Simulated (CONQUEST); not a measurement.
# Si2Ni (Fm-3m) in CONQUEST: reference runs, part 2 of 2

CONQUEST 1.3. The steps go on from the part before.

### Step 3. Single point, PBEsol, collinear spin, ferromagnetic start (atoms moved at random, drawn with an rms of 0.05 Å)

File Conquest_input:

```
IO.Title Si2Ni
IO.Coordinates coords.dat
IO.FractionalAtomicCoords T
IO.Iprint 2
IO.Iprint_init 1
General.NumberOfSpecies 2
General.PseudopotentialType hamann
AtomMove.TypeOfRun static
AtomMove.FullStress T
Grid.GridCutoff 150
DM.SolutionMethod diagon
Diag.MPMesh T
Diag.GammaCentred T
Diag.MPMeshX 7
Diag.MPMeshY 7
Diag.MPMeshZ 5
Diag.kT 0.00183747
minE.SCTolerance 1e-6
SC.MaxIters 100
IO.AtomChargeOutput T
Spin.SpinPolarised T
Spin.FixSpin F
SC.LinearMixingFactor 0.3
SC.MaxPulay 8
%block ChemicalSpeciesLabel
1 58.690 Ni
2 28.090 Si
%endblock
%block Ni
Atom.SpinNeUp 9.5000
Atom.SpinNeDn 8.5000
%endblock
%block Si
Atom.SpinNeUp 2.0000
Atom.SpinNeDn 2.0000
%endblock
```

File coords.dat:

```
    7.2237034782     0.0000000000     0.0000000000
    0.0000000000     7.2237034782     0.0000000000
    0.0000000000     0.0000000000    10.2158594297
6
  0.0028080000   0.9975160000   0.0074100000 1 T T T
  0.5028080000   0.4975160000   0.5074100000 1 T T T
  0.0185145000   0.5012185000   0.2520975000 2 T T T
  0.5185145000   0.0012185000   0.7520975000 2 T T T
  0.0040065000   0.4958675000   0.7488285000 2 T T T
  0.5040065000   0.9958675000   0.2488285000 2 T T T
```

Potentials or basis: PseudoDojo NC PBEsol, DZP, grid cutoff 150 Ha.

On the command line:

```bash
$ OMP_NUM_THREADS=1 Conquest
```

The program printed:

```text
Simulation cell dimensions:     7.2237 a0 x     7.2237 a0 x    10.2159 a0

      Atomic coordinates (a0)
         Atom         X         Y         Z  Species
            1    0.0203    7.2058    0.0757        1
            2    3.6321    3.5939    5.1836        1
            3    0.1337    3.6207    2.5754        2
            4    3.7456    0.0088    7.6833        2
            5    0.0289    3.5820    7.6499        2
            6    3.6408    7.1939    2.5420        2

         Monkhorst-Pack mesh:   7 x   7 x   5 gamma-centred
        This calculation includes non-local pseudopotentials,
         with a maximum core radius of      7.03599865

    Job title: Si2Ni
    Job to be run: static calculation

    Ground state search:
      Support functions represented with PAO basis
      1:1 PAO to SF mapping
      Spin-polarised electrons; population difference free
      Solving for the K matrix using diagonalisation
      Using Fermi-Dirac smearing

    Integration grid size:     40 x   40 x   60

    Integration grid spacing:  0.181 a0 x 0.181 a0 x 0.170 a0

    Number of species:  2
    --------------------------------------------------------
    |   #  mass (au)  Charge (e)  SF Rad (a0)  NSF  Label  |
    --------------------------------------------------------
    |   1     58.690      18.000        6.863   19  Ni     |
    |   2     28.090       4.000        7.224   13  Si     |
    --------------------------------------------------------
          SCF tolerance:                 0.00000100
          SCF iterations:               100

    LibXC version:  6. 2. 2
    Using the GGA functional Perdew, Burke & Ernzerhof SOL
    Using the GGA functional Perdew, Burke & Ernzerhof SOL

           radial cut-off to be used is taken to be max PAO cut-off radius for this species:    6.541576

           greatest ang. mom. for making density from PAOs:  2

           radial cut-off to be used is taken to be max PAO cut-off radius for this species:    7.035999

           greatest ang. mom. for making density from PAOs:  2
    Minimum blocs/proc is     1500. Maximum blocs/proc is     1500
    set_atom_dens: In set_atomic_density, electrons (spin=1):      27.000000000000
    set_atom_dens: In set_atomic_density, electrons (spin=2):      25.000000000000
 matrix_size & matrix_size_padH =           90          90

    Screened ion int: energy:    -291.820024238261 Ha

    new_SC_potl: Starting.  Tolerance:  0.10000E-05

    PulayMixSC: Starting Pulay mixing, A_up =  0.300 A_dn =  0.300
    PulayMixSC: Spin populations are to be relaxed.
          Harris-Foulkes Energy            :      -352.314046454443087 Ha
          GroundState Energy (E-(1/2)TS)   :      -352.314243324345398 Ha
          Free Energy (E-TS)               :      -352.314440194247709 Ha
          DFT Total Energy                 :      -352.108776710141456 Ha
          Total number of electrons        :        51.999999999999886
          Number of electrons spin up      :        26.999999999999918
          Number of electrons spin down    :        24.999999999999964
          Spin polarisation (NeUP - NeDN)  :         1.999999999999954
    PulayMixSC: Pulay iteration     1 residual:              0.64449E-02
          Harris-Foulkes Energy            :      -352.302233383109524 Ha
          GroundState Energy (E-(1/2)TS)   :      -352.302487037456615 Ha
          Free Energy (E-TS)               :      -352.302740691803763 Ha
          DFT Total Energy                 :      -352.103594905063403 Ha
          Total number of electrons        :        52.000025833864811
          Number of electrons spin up      :        26.738575620071682
          Number of electrons spin down    :        25.261450213793129
          Spin polarisation (NeUP - NeDN)  :         1.477125406278553
    PulayMixSC: Pulay iteration     2 residual:              0.58316E-02
          Harris-Foulkes Energy            :      -352.276431911622808 Ha
          GroundState Energy (E-(1/2)TS)   :      -352.276660051749104 Ha
          Free Energy (E-TS)               :      -352.276888191875400 Ha
          DFT Total Energy                 :      -352.267103154721781 Ha
          Total number of electrons        :        52.000035739188874
          Number of electrons spin up      :        26.638990667389020
          Number of electrons spin down    :        25.361045071799854
          Spin polarisation (NeUP - NeDN)  :         1.277945595589166
    PulayMixSC: Pulay iteration     3 residual:              0.33216E-02
          Harris-Foulkes Energy            :      -352.276248189512103 Ha
          GroundState Energy (E-(1/2)TS)   :      -352.276549394919243 Ha
          Free Energy (E-TS)               :      -352.276850600326441 Ha
          DFT Total Energy                 :      -352.273153387164143 Ha
          Total number of electrons        :        52.000087777475940
          Number of electrons spin up      :        26.096253033552390
          Number of electrons spin down    :        25.903834743923550
          Spin polarisation (NeUP - NeDN)  :         0.192418289628840
    PulayMixSC: Pulay iteration     4 residual:              0.74836E-03
          Harris-Foulkes Energy            :      -352.277017104143908 Ha
          GroundState Energy (E-(1/2)TS)   :      -352.277314987817363 Ha
          Free Energy (E-TS)               :      -352.277612871490760 Ha
          DFT Total Energy                 :      -352.267578883158478 Ha
          Total number of electrons        :        52.000086113000293
          Number of electrons spin up      :        26.130162908386460
          Number of electrons spin down    :        25.869923204613837
          Spin polarisation (NeUP - NeDN)  :         0.260239703772623
    PulayMixSC: Pulay iteration     5 residual:              0.10725E-02
          Harris-Foulkes Energy            :      -352.276065593599242 Ha
          GroundState Energy (E-(1/2)TS)   :      -352.276367200785728 Ha
          Free Energy (E-TS)               :      -352.276668807972214 Ha
          DFT Total Energy                 :      -352.273988269110021 Ha
          Total number of electrons        :        52.000083349423477
          Number of electrons spin up      :        26.034204994502279
          Number of electrons spin down    :        25.965878354921202
          Spin polarisation (NeUP - NeDN)  :         0.068326639581077
    PulayMixSC: Pulay iteration     6 residual:              0.48190E-03
          Harris-Foulkes Energy            :      -352.275905779797426 Ha
          GroundState Energy (E-(1/2)TS)   :      -352.276207779671608 Ha
          Free Energy (E-TS)               :      -352.276509779545790 Ha
          DFT Total Energy                 :      -352.275152645663070 Ha
          Total number of electrons        :        52.000083511687372
          Number of electrons spin up      :        26.016987965698430
          Number of electrons spin down    :        25.983095545988942
          Spin polarisation (NeUP - NeDN)  :         0.033892419709488
    PulayMixSC: Pulay iteration     7 residual:              0.28971E-03
          Harris-Foulkes Energy            :      -352.275814964170650 Ha
          GroundState Energy (E-(1/2)TS)   :      -352.276116513568468 Ha
          Free Energy (E-TS)               :      -352.276418062966343 Ha
          DFT Total Energy                 :      -352.275814796458349 Ha
          Total number of electrons        :        52.000083131330030
          Number of electrons spin up      :        25.999097825177987
          Number of electrons spin down    :        26.000985306152039
          Spin polarisation (NeUP - NeDN)  :        -0.001887480974052
    PulayMixSC: Pulay iteration     8 residual:              0.69460E-05
          Harris-Foulkes Energy            :      -352.275815269133375 Ha
          GroundState Energy (E-(1/2)TS)   :      -352.276116807951553 Ha
          Free Energy (E-TS)               :      -352.276418346769788 Ha
          DFT Total Energy                 :      -352.275815026060400 Ha
          Total number of electrons        :        52.000082737903568
          Number of electrons spin up      :        26.000568215148945
          Number of electrons spin down    :        25.999514522754627
          Spin polarisation (NeUP - NeDN)  :         0.001053692394319
    PulayMixSC: Pulay iteration     9 residual:              0.61901E-05
          Harris-Foulkes Energy            :      -352.275815045056902 Ha
          GroundState Energy (E-(1/2)TS)   :      -352.276116565619418 Ha
          Free Energy (E-TS)               :      -352.276418086181934 Ha
          DFT Total Energy                 :      -352.275815043584544 Ha
          Total number of electrons        :        52.000083271202719
          Number of electrons spin up      :        25.999998578779245
          Number of electrons spin down    :        26.000084692423474
          Spin polarisation (NeUP - NeDN)  :        -0.000086113644230
    PulayMixSC: Pulay iteration    10 residual:              0.97811E-06
    PulayMixSC: Reached SCF tolerance of  0.97811E-06 after     10 iterations
      | Number of electrons (u/d)=        25.999999       26.000085
      |* band energy as 2Tr[K.H] =       -60.742388488993228 Ha
      |  screened ion-ion energy =      -291.820024238260999 Ha
      |  Ha correction           =        -1.814815849570075 Ha
      |  XC correction           =         2.101419330642903 Ha
      | GS Energy as E-(1/2)TS   =      -352.276116565619418 Ha
      | Free Energy as E-TS      =      -352.276418086181934 Ha
      |* Harris-Foulkes energy   =      -352.275815045056902 Ha
      |* DFT total energy        =      -352.275815043584544 Ha
      |  estimated accuracy      =        -0.000000001472358 Ha

    force: Forces on atoms (Ha/a0)
    force:  Atom   X              Y              Z
    force:     1   0.0066151317   0.0010038038  -0.0075065355
    force:     2   0.0066151318   0.0010038038  -0.0075065356
    force:     3  -0.0093677706  -0.0029803792   0.0014172344
    force:     4  -0.0093677706  -0.0029803792   0.0014172350
    force:     5   0.0028460439   0.0018457526   0.0061166111
    force:     6   0.0028460439   0.0018457526   0.0061166105

    force: Maximum force :        0.00936777(Ha/a0) on atom         4 in x direction
    force: Force Residual:        0.00910461 Ha/a0
    force: Total stress:         -3.42513525    -0.03841694    -1.60070923 GPa
                            -0.03841694    -1.89255234     0.62425789
                            -1.60070923     0.62425789    -2.46422460
    force: Average pressure:      2.59397073 GPa

    force: Finished force
    get_E_and_F: Change in energy during last step of electronic optimisation:  0.22408E-06

    BIBLIOGRAPHY: Please consider citing the following references in the conquest.bib file

    CONQUEST:         Bowler2002pt, Miyazaki2004, Nakata2020
    Basis:            Bowler2019
    DM:               Bowler:2006xr
    Pseudopotentials: Hamann2013, Bowler2019
    XC references from LibXC:
```

Run time: 2.9 min. Hardware: 1 thread of Intel Xeon 6975P-C (Granite Rapids), shared host; peak memory 1.2 GiB.

Results:

* Free energy: -9585.9297 eV
* Pressure: 2.6 GPa
* Largest force: 0.517 eV/Å
* Band gap on the k mesh: none (metal or under the smearing width)
* Net moment: 0.00 μB per cell
* Mulliken charges: Ni -0.63; Si +0.32 e

Forces on the atoms (eV/Å):
```
Ni   0.340  0.052 -0.386
Ni   0.340  0.052 -0.386
Si  -0.482 -0.153  0.073
Si  -0.482 -0.153  0.073
Si   0.146  0.095  0.315
Si   0.146  0.095  0.315
```

Levels at points of the mesh, in eV from the Fermi level:
Spin up:
| k point | band 24 | band 25 | band 26 | band 27 | band 28 | band 29 |
| --- | --- | --- | --- | --- | --- | --- |
| (0.00, 0.00, 0.00) | -0.40 | -0.29 | 1.31 | 1.69 | 1.71 | 1.76 |
Spin down:
| k point | band 22 | band 23 | band 24 | band 25 | band 26 | band 27 | band 28 | band 29 | band 30 | band 31 |
| --- | --- | --- | --- | --- | --- | --- | --- | --- | --- | --- |
| (0.00, 0.00, 0.00) | -3.45 | -3.08 | -0.40 | -0.29 | 1.31 | 1.69 | 1.71 | 1.76 | 1.97 | 2.20 |

Caveat: Mulliken charges move with the basis; the box holds several primitive cells, so bands are folded and the points are those of the box's own zone; the basis of atomic orbitals isn't converged, which shifts pressures, moduli and gaps.
